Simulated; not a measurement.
# How the vibrations of ScH2 change with volume

Level of theory: DFT LDA, scalar-relativistic, plane waves, PAW. Settings: 420 eV plane-wave cutoff, Γ-centred 16×16×16 mesh, Fermi-Dirac smearing of 0.15 eV. No spin polarisation. Phonons by linear response, acoustic sum rule imposed.

Relaxed structure:
```
CELL_PARAMETERS angstrom
0.00000 2.34274 2.34274
2.34274 0.00000 2.34274
2.34274 2.34274 0.00000
ATOMIC_POSITIONS crystal
Sc 0.00000 0.00000 0.00000
H 0.25000 0.25000 0.25000
H 0.75000 0.75000 0.75000
```

In a metal, frequencies depend on the k mesh and the smearing, soft modes most.


Q: Give the optical frequencies at Γ (cm⁻¹) at the three volumes and the mode Grüneisen parameters.

A:
| 0.98 V | V | 1.02 V | γ | degeneracy |
| --- | --- | --- | --- | --- |
| 1077 | 1048 | 1021 | 1.33 | 3 |
| 1252 | 1228 | 1204 | 0.98 | 3 |

Q: What pressures hold the two strained cells, and what bulk modulus follows?

A: 2.28 GPa at 0.98 V and -2.07 GPa at 1.02 V, so B = −dP/d ln V ≈ 109 GPa.

Wall time of the runs, where recorded: LDA single point (2 runs, 3 atoms), 2.5 s each; LDA cell relaxation (3 atoms), 11 s; LDA phonon run (3 runs), 26 to 27 s each. They ran on one thread (processor not recorded). This isn't a like-for-like benchmark. The program was a development build.
